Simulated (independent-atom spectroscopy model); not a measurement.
**Simulated characterisation of NaCO₂**

Density 2.333 g/cm³ (from a cell in the Crystallography Open Database); formula mass 67.0 g/mol; mass fractions Na 34.3 %, C 17.9 %, O 47.8 %.

**X-ray fluorescence.** Calculated with the Sherman equation for a thick sample under monochromatic light: primary fluorescence only, ideal detector. Only a fixed set of main lines is modelled (Kα, Kβ; from Sc Lℓ, Lη, Lα, Lβ1-4,6,15, Lγ1-3; from Gd Mα and Mβ, which are rough), and Siegbahn partners within 80 eV are merged at their weighted mean. Lines under 1 keV or 0.3 % are left out.

Conditions: 59.54 keV photons, incidence 90°, take-off 30° from the surface.

| energy (keV) | assignment | relative intensity | depth (μm) |
| --- | --- | --- | --- |
| 1.041 | Na Kα1,2 | 100.0 | 0.85 |

The depth is the 1/e sampling depth of each line in this geometry.

**Photoelectron survey.** Peak areas are calculated for a homogeneous solid (computed cross sections, dipole angular factors, TPP-2M paths, tabulated binding energies of the elements, no chemical shifts). The TPP-2M gap parameter is set to 0, which shortens the paths if the solid is an insulator. At this photon energy non-dipole terms are ignored and TPP-2M is extrapolated. Listed are full shells bound by more than 14 eV, with kinetic energy above 150 eV and area above 1 % of the strongest (a doublet is listed only if both partners pass the cuts on binding and kinetic energy, and then whole if its stronger partner passes 1 %); Auger lines and the 2s levels of N, O and F are left out, and shallow levels are bands in real solids.

Conditions: photon energy 2984.3 eV, 45° between source and analyser.

Peaks as binding energy (eV) (assignment, relative intensity): 30.5 (Na 2p, 2.2), 63.5 (Na 2s, 7.4), 284.2 (C 1s, 12.3), 532.0 (O 1s, 72.6), 1070.8 (Na 1s, 100.0).

**Photon attenuation.** Calculated by the mixture rule from the Elam, Ravel and Sieber tables (narrow beam).

| hν (keV) | μ/ρ (cm²/g) | half-value layer (mm) | photo (%) | coherent (%) | incoherent (%) |
| --- | --- | --- | --- | --- | --- |
| 8.048 | 16.44 | 0.181 | 96.9 | 2.4 | 0.7 |
| 35.8 | 0.3482 | 8.53 | 41.4 | 13.0 | 45.6 |
| 40 | 0.2969 | 10.0 | 33.9 | 12.6 | 53.5 |
| 59.54 | 0.2014 | 14.8 | 13.7 | 9.1 | 77.2 |
| 87.7 | 0.1639 | 18.1 | 4.7 | 5.5 | 89.8 |
| 300 | 0.1055 | 28.2 | 0.1 | 0.8 | 99.1 |
| 356 | 0.09879 | 30.1 | 0.1 | 0.6 | 99.3 |
| 511 | 0.08526 | 34.8 | 0.0 | 0.3 | 99.6 |
| 636 | 0.07750 | 38.3 | 0.0 | 0.2 | 99.7 |
| 661.7 | 0.07613 | 39.0 | 0.0 | 0.2 | 99.8 |

**X-ray optical constants.** Computed refractive index n = 1 − δ + iβ (Henke tables, independent atoms, no near-edge structure). The attenuation length counts photoabsorption alone, and no critical angle is given where β exceeds 0.3 δ.

```csv
hν (eV),δ,β,attenuation length (μm),critical angle (°)
50.3,7.214e-02,8.731e-02,0.0225,–
183.3,1.133e-02,3.208e-03,0.168,8.62
392.4,2.550e-03,4.835e-04,0.520,4.09
929.7,5.186e-04,8.476e-05,1.25,1.85
1486.7,2.205e-04,3.162e-05,2.10,1.20
2080,1.140e-04,9.134e-06,5.19,0.865
5414.7,1.650e-05,2.200e-07,82.8,0.329
7120,9.500e-06,7.309e-08,190,0.250
7680,8.156e-06,5.378e-08,239,0.231
8047.8,7.423e-06,4.447e-08,276,0.221
```

The total electron density is 0.692 per Å³.
